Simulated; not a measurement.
Write the native input for the program that does the following.

```
Task                : relaxation of cell and atoms
Functional          : LDA
Potentials or basis : built-in PAW
Cutoff              : 420 eV (not typed: the program's choice for these potentials)
k mesh              : 7 × 7 × 5
Occupations         : fermi-dirac, width 0.05 eV
Spin                : no spin polarisation
```

The system is SnAu (Yuanjiangite).

```
Au Sn
1.0
     4.31400    0.00000    0.00000
    -2.15700    3.73603    0.00000
     0.00000    0.00000    5.51200
Au Sn
2 2
Direct
  0.00000 0.00000 0.50000
  0.00000 0.00000 0.00000
  0.66667 0.33333 0.75000
  0.33333 0.66667 0.25000
```

The input as run:

input.yaml

```yaml
crystal:
  lattice:
    - [4.314, 0.0, 0.0]
    - [-2.157, 3.7360335919, 0.0]
    - [0.0, 0.0, 5.512]
  atoms:
    - { symbol: Au, position: [0.0, 0.0, 0.5] }
    - { symbol: Au, position: [0.0, 0.0, 0.0] }
    - { symbol: Sn, position: [0.6666666667, 0.3333333333, 0.75] }
    - { symbol: Sn, position: [0.3333333333, 0.6666666667, 0.25] }
hamiltonian:
  xc: lda
  pseudopotentials: { kind: paw }
kpoints:
  mp_grid: { grid: [7, 7, 5] }
scf:
  occupations: { method: fermi_dirac, width: 0.05 }
output:
  forces: true
  stress: true
  eigenvalues: true
relax:
  f_tol: 0.01
  max_steps: 40
  cell: { stress_tol: 0.05 }
```

Potentials or basis: built-in PAW.

Launch:

```console
$ dft run input.yaml --threads 2 --pin off --max-ram 5632MiB --backend cpu --events-out ev --progress --plain --runs-dir out
```

It gave:

```json
{
  "Relaxed volume": "21.96 Å³/atom",
  "Relaxed cell": "a = 4.286 Å, b = 4.286 Å, c = 5.521 Å, α = 90.00°, β = 90.00°, γ = 120.00°",
  "Space group after relaxing (to 0.05 Å)": "P6_3/mmc (No. 194)",
  "Energy gained by relaxing": "0.9 meV/atom",
  "Ionic steps": "4",
  "Pressure after relaxing": "0.0 GPa",
  "Band gap on the k mesh": "none (metal or under the smearing width)"
}
```

Caveat: the plane-wave basis is chosen anew once the cell has moved, so the energies of steps on either side of that aren't comparable; the PAW data sets come from PBE, with cores solved anew for the run's functional, which leaves a small shift of forces and pressure.

Wall time 10 s on 2 threads of Arm Neoverse V2, with other jobs on the host, peak memory 0.4 GiB.
